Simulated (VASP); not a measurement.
**BaO2: band structure with BLYP**

Crystal: BaO2.

```
CELL_PARAMETERS angstrom
-1.90080 1.90080 3.38930
1.90080 -1.90080 3.38930
1.90080 1.90080 -3.38930
ATOMIC_POSITIONS crystal
Ba 0.00000 0.00000 0.00000
O 0.60930 0.60930 0.00000
O 0.39070 0.39070 0.00000
```

- Program: VASP 6.6.1
- Task: band structure
- Functional: BLYP
- Potentials or basis: VASP PAW PBE potentials, release 64 (Ba_sv, O)
- Cutoff: 520 eV
- k mesh: 10 × 10 × 10
- Occupations: fermi-dirac, width 0.05 eV
- Spin: no spin polarisation
- Further INCAR settings: ALGO = Normal; EDIFF = 1e-06

```yaml
Band_gap_on_the_k_mesh: 2.35 eV, direct
Band_gap_along_the_path: 2.35 eV, direct
```

Levels at the corners of the path, in eV from the valence-band top:
```tsv
point	band 7	band 8	band 9	band 10	band 11	band 12	band 13	band 14	band 15
Γ	-6.17	-3.43	-3.43	-1.15	-1.15	3.47	4.95	5.22	7.43
X	-5.59	-3.15	-3.08	-2.23	-0.24	4.94	6.48	6.73	8.02
X	-5.59	-3.15	-3.08	-2.23	-0.24	4.94	6.48	6.73	8.02
Y	-5.50	-3.95	-3.24	-1.51	-0.18	4.82	6.12	6.96	7.55
Y	-5.50	-3.95	-3.24	-1.51	-0.18	4.82	6.12	6.96	7.55
S	-5.42	-4.34	-4.24	-0.26	-0.17	4.62	4.70	5.81	7.78
S	-5.42	-4.34	-4.24	-0.26	-0.17	4.62	4.70	5.81	7.81
Γ	-6.17	-3.43	-3.43	-1.15	-1.15	3.47	4.95	5.22	7.42
Γ	-6.17	-3.43	-3.43	-1.15	-1.15	3.47	4.95	5.22	7.43
Z	-5.20	-3.42	-3.42	0.00	0.00	2.35	4.47	6.16	8.13
Z	-5.20	-3.42	-3.42	0.00	0.00	2.35	4.47	6.16	8.13
S1	-5.42	-4.34	-4.24	-0.26	-0.17	4.62	4.70	5.81	7.84
S1	-5.42	-4.34	-4.24	-0.26	-0.17	4.62	4.70	5.81	7.78
N	-4.79	-4.66	-4.52	-0.43	-0.32	3.22	5.14	6.13	7.28
N	-4.79	-4.66	-4.52	-0.43	-0.32	3.22	5.14	6.13	7.28
P	-4.76	-3.20	-3.20	-1.15	-1.15	3.56	6.66	6.66	6.76
P	-4.76	-3.20	-3.20	-1.15	-1.15	3.56	6.66	6.66	6.76
Y1	-5.50	-3.95	-3.24	-1.51	-0.18	4.82	6.12	6.96	7.55
Y1	-5.50	-3.95	-3.24	-1.51	-0.18	4.82	6.12	6.96	7.55
Z	-5.20	-3.42	-3.42	0.00	0.00	2.35	4.47	6.16	8.13
X	-5.59	-3.15	-3.08	-2.23	-0.24	4.94	6.48	6.73	8.02
P	-4.76	-3.20	-3.20	-1.15	-1.15	3.56	6.66	6.66	6.76
```

Wall time 94 s on 1 thread of Intel(R) Xeon(R) 6975P-C (Granite Rapids), on a shared host, peak memory 0.22 GiB.

Caveat: the log is that of the step along the path at fixed density, whose energy, stress, charges and moments have no meaning; spin-orbit coupling is left out, which moves the levels of the heavy elements. A hybrid or GW would open this gap; BLYP tends to underestimate it.
